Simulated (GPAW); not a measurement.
The system is TiNCl.

```
Ti Cl N
1.0
     3.25800    0.00000    0.00000
     0.00000    3.93700    0.00000
     0.00000    0.00000    7.80300
Ti Cl N
2 2 2
Direct
  0.50000 0.00000 0.90000
  0.00000 0.50000 0.10000
  0.00000 0.00000 0.67000
  0.50000 0.50000 0.33000
  0.00000 0.00000 0.05000
  0.50000 0.50000 0.95000
```

```yaml
Program: GPAW 26.7.0
Task: relaxation of cell and atoms
Functional: PBEsol
Dispersion: D3
Potentials_or_basis: PAW data sets generated in the run's folder for this functional
Cutoff: 800 eV
Basis: pw
k_mesh: 5 × 4 × 2
Occupations: fermi-dirac, width 0.05 eV
Spin: no spin polarisation
```

At the start: pressure -2.8 GPa; volume 16.68 Å³/atom.

Where does the relaxation end?

Over 31 steps the energy falls by 5.8 meV/atom and the volume is 15.87 Å³/atom (-4.9 %); space group Pmmn (No. 59, to 0.05 Å).

Step by step:
```
step  energy change (eV)  largest force (eV/Å)  pressure (GPa)  volume (Å³)
   1              0.0000                0.6094           -2.80       100.09
   2             -0.0093                0.4251           -2.53        99.94
   3             -0.0188                0.1105           -2.01        99.66
   4             -0.0207                0.2299           -1.30        99.26
   5             -0.0211                0.2143           -1.29        99.24
   6             -0.0219                0.1842           -1.28        99.21
   7             -0.0228                0.1422           -1.26        99.16
   8             -0.0238                0.0925           -1.22        99.09
   9             -0.0247                0.0590           -1.17        99.01
  10             -0.0254                0.0535           -1.11        98.91
  11             -0.0260                0.0772           -1.02        98.79
  12             -0.0266                0.0955           -0.91        98.64
  13             -0.0273                0.1047           -0.77        98.47
  14             -0.0281                0.1013           -0.60        98.27
  15             -0.0289                0.0841           -0.41        98.04
  16             -0.0293                0.0544           -0.21        97.79
  17             -0.0293                0.0914           -0.03        97.52
  18             -0.0293                0.1024            0.09        97.25
  19             -0.0294                0.0595            0.14        96.99
  20             -0.0295                0.0320            0.13        96.75
  21             -0.0297                0.0877            0.10        96.52
  22             -0.0303                0.0772            0.10        96.31
  23             -0.0313                0.0211            0.11        96.12
  24             -0.0324                0.0631            0.08        95.95
  25             -0.0339                0.0309           -0.07        95.80
  26             -0.0345                0.0737           -0.24        95.63
  27             -0.0345                0.0195           -0.24        95.36
  28             -0.0345                0.0179           -0.23        95.35
  29             -0.0346                0.0189           -0.20        95.32
  30             -0.0346                0.0195           -0.16        95.28
  31             -0.0346                0.0181           -0.12        95.23
```

Final structure:
```
CELL_PARAMETERS angstrom
3.22080 0.00000 0.00000
0.00000 3.91911 0.00000
0.00000 0.00000 7.54407
ATOMIC_POSITIONS crystal
Ti 0.50000 0.00000 0.89951
Ti 0.00000 0.50000 0.10051
Cl 0.00000 0.00000 0.65925
Cl 0.50000 0.50000 0.34077
N 0.00000 0.00000 0.05399
N 0.50000 0.50000 0.94602
```

Caveat: the k mesh is coarse; the real-space grid changes only in steps as the cell moves.

The PBEsol+D3 cell relaxation behind this (6 atoms in its input) took 38 min of wall time on one thread of Arm Neoverse V1. The host was shared with other jobs, which can slow a run.
